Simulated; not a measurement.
**Debugging a calculation of TiCo₂**

Someone meant to compute TiCo₂ with PBE, plane waves and PAW and wrote this input.

```yaml
crystal:
  lattice:
    - [0.0, 3.352, 3.352]
    - [3.352, 0.0, 3.352]
    - [3.352, 3.352, 0.0]
  atoms:
    - { symbol: Ti, position: [0.5, 0.5, 0.5], spin: -0.35 }
    - { symbol: Ti, position: [0.75, 0.75, 0.75], spin: -0.35 }
    - { symbol: Co, position: [0.125, 0.125, 0.125], spin: 0.88 }
    - { symbol: Co, position: [0.625, 0.125, 0.125], spin: 0.88 }
    - { symbol: Co, position: [0.125, 0.125, 0.625], spin: 0.88 }
    - { symbol: Co, position: [0.125, 0.625, 0.125], spin: 0.88 }
basis:
  ecutwfc: 420
kpoints:
  mp_grid: { grid: [10, 10, 10] }
hamiltonian:
  xc: gga
scf:
  occupations: { method: gaussian, width: 0.1 }
output:
  forces: true
  stress: true
  eigenvalues: true
  populations: true
magnetization:
  spin_polarized: true
```

Command:

```bash
dft run input.yaml --threads 1 --pin off --max-ram 2560MiB --backend cpu --events-out ev --progress --plain --runs-dir out
```

Output, shortened:

```text
Error: YAML parse error: error: line 18 column 7: hamiltonian.xc: unknown variant `gga`, expected one of `lda`, `lda-pw`, `pw92`, `pbe`, `pbesol`, `rpbe`, `revpbe`, `blyp`, `pbe0`, `revpbe0`, `b3lyp`, `b3lyp5`, `hse06`, `wpbeh`, `hiss`, `lc_wpbe`, `cam_b3lyp`, `hf`, `r2scan`, `r2scanh`, `r2scan0`, `r2scan50`
  --> <input>:18:7
   |
16 |   mp_grid: { grid: [10, 10, 10] }
17 | hamiltonian:
18 |   xc: gga
   |       ^ hamiltonian.xc: unknown variant `gga`, expected one of `lda`, `lda-pw`, `pw92`, `pbe`, `pbesol`, `rpbe`, `revpbe`, `blyp`, `pbe0`, `revpbe0`, `b3lyp`, `b3lyp5`, `hse06`, `wpbeh`, `hiss`, `lc_wpbe`, `cam_b3lyp`, `hf`, `r2scan`, `r2scanh`, `r2scan0`, `r2scan50`
19 | scf:
20 |   occupations: { method: gaussian, width: 0.1 }
   |
```

**Question.** Which fault does the input hold?
A. Lattice vectors converted from bohr twice
B. A functional's name that the program doesn't know
C. A total moment locked at a wrong value
D. A smearing wider than the gap allows
E. Cartesian positions typed as fractional ones

**Answer.** B. The name isn't in the program's list. The cure is a listed name.

The change to the input (which also takes the starting moments of the reference run):

```diff
 crystal:
   atoms:
-    - { symbol: Ti, position: [0.5, 0.5, 0.5], spin: -0.35 }
-    - { symbol: Ti, position: [0.75, 0.75, 0.75], spin: -0.35 }
-    - { symbol: Co, position: [0.125, 0.125, 0.125], spin: 0.88 }
-    - { symbol: Co, position: [0.625, 0.125, 0.125], spin: 0.88 }
-    - { symbol: Co, position: [0.125, 0.125, 0.625], spin: 0.88 }
-    - { symbol: Co, position: [0.125, 0.625, 0.125], spin: 0.88 }
+    - { symbol: Ti, position: [0.5, 0.5, 0.5], spin: -0.36 }
+    - { symbol: Ti, position: [0.75, 0.75, 0.75], spin: -0.36 }
+    - { symbol: Co, position: [0.125, 0.125, 0.125], spin: 0.9 }
+    - { symbol: Co, position: [0.625, 0.125, 0.125], spin: 0.9 }
+    - { symbol: Co, position: [0.125, 0.125, 0.625], spin: 0.9 }
+    - { symbol: Co, position: [0.125, 0.625, 0.125], spin: 0.9 }
 hamiltonian:
-  xc: gga
+  xc: pbe
```

With the mended input the run converges and gives no gap, a pressure of -3.54 GPa.

The mended run took 53 s on 1 thread of Arm Neoverse V1 (shared host), peak memory 0.6 GiB.